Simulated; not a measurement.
Sensitivity of the gradients in Li2ScP2HO8 to the input

Cell: a computed structure from the Materials Project (it need not be an observed phase), atoms as given.

Space group P2_1 (No. 4); a = 4.9130, b = 8.3012, c = 7.7595 Å, β = 103.99°.

```
site  Wyckoff  site symmetry       x       y       z
 Li1       2a              1  0.3650  0.6333  0.9073
 Li2       2a              1  0.8548  0.8646  0.4129
  Sc       2a              1  0.7513  0.5004  0.2564
   H       2a              1  0.2098  0.9795  0.2350
  P9       2a              1  0.8810  0.8434  0.0153
 P10       2a              1  0.3870  0.6502  0.5256
 O13       2a              1  0.1091  0.8226  0.9117
 O14       2a              1  0.6066  0.6757  0.4136
 O17       2a              1  0.0064  0.9324  0.2001
 O18       2a              1  0.5083  0.5601  0.7014
 O21       2a              1  0.7609  0.6833  0.0641
 O22       2a              1  0.2638  0.8150  0.5652
 O25       2a              1  0.6429  0.9536  0.9149
 O26       2a              1  0.1437  0.5450  0.4150
```

One atom of each set is listed.

Reference run. Computed with an electronic-structure code: DFT, PBE, plane waves and PAW, scalar-relativistic, 420 eV cutoff, Γ-centred 4×3×3 k-points, Fermi–Dirac smearing 0.02 eV.

**Question.** The input is changed as follows: `kpoints.mp_grid.grid`: [4, 3, 3] → [2, 2, 2]; `hamiltonian.hubbard`: not typed → {sites: [{species: Sc, l: d, u_eff: 3.0}], double_counting: fll}. What happens to V_zz (10²¹ V/m²) and η?

**Answer.** 

```json
{"site": "Li1", "V_zz reference": "-0.14", "η reference": "0.61", "V_zz changed": "-0.14", "η changed": "0.56"}
{"site": "Sc", "V_zz reference": "-2.08", "η reference": "0.70", "V_zz changed": "-2.09", "η changed": "0.73"}
{"site": "H", "V_zz reference": "1.77", "η reference": "0.15", "V_zz changed": "1.77", "η changed": "0.15"}
{"site": "P9", "V_zz reference": "2.67", "η reference": "0.42", "V_zz changed": "2.67", "η changed": "0.43"}
{"site": "P10", "V_zz reference": "-1.22", "η reference": "0.82", "V_zz changed": "-1.19", "η changed": "0.87"}
{"site": "O13", "V_zz reference": "9.18", "η reference": "0.26", "V_zz changed": "9.23", "η changed": "0.27"}
{"site": "O14", "V_zz reference": "9.22", "η reference": "0.30", "V_zz changed": "9.30", "η changed": "0.33"}
{"site": "O18", "V_zz reference": "9.00", "η reference": "0.24", "V_zz changed": "8.98", "η changed": "0.24"}
{"site": "O21", "V_zz reference": "9.43", "η reference": "0.10", "V_zz changed": "9.56", "η changed": "0.12"}
{"site": "O22", "V_zz reference": "9.34", "η reference": "0.15", "V_zz changed": "9.54", "η changed": "0.17"}
{"site": "O25", "V_zz reference": "9.28", "η reference": "0.23", "V_zz changed": "9.44", "η changed": "0.24"}
{"site": "O26", "V_zz reference": "9.18", "η reference": "0.18", "V_zz changed": "9.40", "η changed": "0.19"}
```

The largest change of V_zz is on O26, from 9.18 to 9.40. In per cent, |V_zz| changes by +1 on Sc, 0 on H, -2 to 0 on P, 0 to +2 on O (all sites that start above 0.5). The table leaves out 2 of the 14 sites, with |V_zz| up to 11.54; their tensors move by 0.03 at most along any direction. The statements above cover all sites. SCF iterations: 8 and 12. In the changed run the k-mesh is coarser than the standard one, yet the gradients stay close to the reference.

On the reference run: With these PAW files V_zz is typically within 2 to 3 % of all-electron values, but misses above 10 % occur on Li.

Time and hardware: of two timed runs behind this (inputs of 28 atoms), the shorter took 42 s of wall time and the longer 95 s, on one thread of Arm Neoverse V1. Launch command: `dft run input.yaml --threads 1 --pin off --max-ram 2560MiB --backend cpu --events-out ev --progress --plain --runs-dir out`. The hosts were shared, and the program was a development build.
